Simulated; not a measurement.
(111) slab cut from the bulk of Ir, 15 Å of vacuum:

```xyz
5
Lattice="2.7370 0.0000 0.0000 -1.3685 2.3703 0.0000 0.0000 0.0000 23.9389" Properties=species:S:1:pos:R:3 pbc="T T T"
Ir    1.3685    0.7901    7.5000
Ir    0.0000    1.5802    9.7347
Ir    0.0000    0.0000   11.9694
Ir    1.3685    0.7901   14.2042
Ir    0.0000    1.5802   16.4389
```

All numbers below come from an electronic-structure code, DFT PBE, scalar-relativistic, plane waves, PAW. Plane waves to 420 eV, a k mesh through Γ of 15×15×1 on the computed 5-atom cell and Gaussian smearing (0.10 eV); no spin polarisation. The cell repeats along c with a dipole correction in the vacuum.

This base run converges in 8 iterations with a largest force of 0.479 eV/Å and a work function of 5.55 eV on the top face.

One setting at a time is then changed, some of them on purpose to poor values; changes count from the base run, energies are extrapolated to zero smearing, γ keeps the base's bulk energy, atoms stay where they are, and risky runs are capped at 50 to 100 iterations.

(1) What does each change do? vacuum of 7 Å; vacuum of 5 Å; no dipole correction, vacuum of 15 Å; at most 5 SCF iterations; cutoff 300 eV; the slab thinned to 4 atoms (same faces, atoms at the bulk's places); the slab thinned to 3 atoms (same faces, atoms at the bulk's places); vacuum of 3 Å.

Spin-orbit coupling is left out, which matters for the bands of heavy elements. In some of the runs (vacuum 7, vacuum 5, vacuum 3) charge leaks into the vacuum, so their work functions can be off.

Results:

(1)
```tsv
change	outcome	SCF iterations	ΔE (meV/atom)	Δγ (J/m²)	Δφ top (eV)	largest force (eV/Å)	largest change of a force (eV/Å)
vacuum of 7 Å	converged with warnings	8	0.0	0.000	-0.13	0.478	0.001
vacuum of 5 Å	converged with warnings	8	-1.1	-0.007	-1.32	0.458	0.021
no dipole correction, vacuum of 15 Å	converged	8	0.0	0.000		0.479	0.000
at most 5 SCF iterations	not converged	5					
cutoff 300 eV	converged with warnings	9	+168.7		+0.01	0.506	0.027
the slab thinned to 4 atoms (same faces, atoms at the bulk's places)	converged	8	+88.3	-0.033	-0.05	0.467	
the slab thinned to 3 atoms (same faces, atoms at the bulk's places)	converged	7	+269.5	+0.061	-0.15	0.671	
vacuum of 3 Å	converged with warnings	13	-159.1	-0.982		0.701	1.180
```

Cost: 9 runs of about 1.9 core-minutes in all, on Intel Xeon Platinum 8488C (Sapphire Rapids) (shared hosts).